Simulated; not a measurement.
## InGa3N4 (P3m1)

Computed with an electronic-structure code, DFT r2SCAN, scalar-relativistic, plane waves, PAW.

Settings: cutoff 500 eV, Γ-centred mesh 12×12×4 on the computed 8-atom cell, Gaussian smearing of 0.02 eV; no spin polarisation.

The structure is relaxed at this level of theory with its symmetry kept. Whether it is the stable form of this composition wasn't checked.

```xyz
8
Lattice="3.2669 0.0000 0.0000 -1.6334 2.8292 0.0000 0.0000 0.0000 10.7188" Properties=species:S:1:pos:R:3 pbc="T T T"
In    0.0000    0.0000   10.6992
Ga    1.6334    0.9431    2.7814
Ga    1.6334    0.9431    7.9073
Ga    0.0000    0.0000    5.3429
N     1.6334    0.9431    0.8586
N     1.6334    0.9431    5.9594
N     0.0000    0.0000    3.3955
N     0.0000    0.0000    8.5226
```

(1) Formation energy from the elements' standard states (uncorrected)?

(2) Generalised Kohn–Sham band gap?

(3) Löwdin character of the top 1 eV of the valence band?

(4) Löwdin character of the lowest 1 eV of the conduction band?

(5) Electron masses at the edge by Cartesian direction of the standard setting (m_e; degenerate bands sorted by energy; no spin-orbit coupling)?

(6) Hole masses at the edge by Cartesian direction of the standard setting (m_e; degenerate bands sorted by energy; no spin-orbit coupling)?

(7) Bulk modulus?

(8) Its pressure derivative?

(9) Electronic dielectric constant xx, yy, zz of the standard setting (independent particles)?

(10) Bader charges (e)?

Results:

(1) -0.451 eV/atom.

(2) 1.07 eV, direct at Γ.

(3) N 2p 89 %.

(4) N 2s 30 %, N 2p 26 %, Ga 4s 20 %, In 5s 12 %.

(5) x: 0.14; y: 0.14; z: 0.13.

(6) x: 1.9, 0.17; y: 1.9, 0.17; z: 6.9, 6.9.

(7) 176 GPa.

(8) 4.3.

(9) 6.0, 6.0, 6.3.

(10) In (1 in the cell) 1.55, Ga (1 in the cell) 1.66, Ga (1 in the cell) 1.63, Ga (1 in the cell) 1.64, N (1 in the cell) -1.59, N (1 in the cell) -1.64, N (1 in the cell) -1.64, N (1 in the cell) -1.61.

Time and hardware: 14 of the runs behind this took 14 s to 9.4 min of wall time each (median 56 s), on 1 to 2 threads of AMD EPYC 7R43 (Zen 3) or Intel Xeon 6975P-C (Granite Rapids), where recorded. For example: r2SCAN fixed-volume relaxation (7 runs), 44 to 98 s each on 2 threads; r2SCAN single point, 98 s on 2 threads; r2SCAN cell relaxation, 2.7 min on 2 threads. This isn't a like-for-like benchmark. Some hosts were shared with other jobs. The program was a development build.
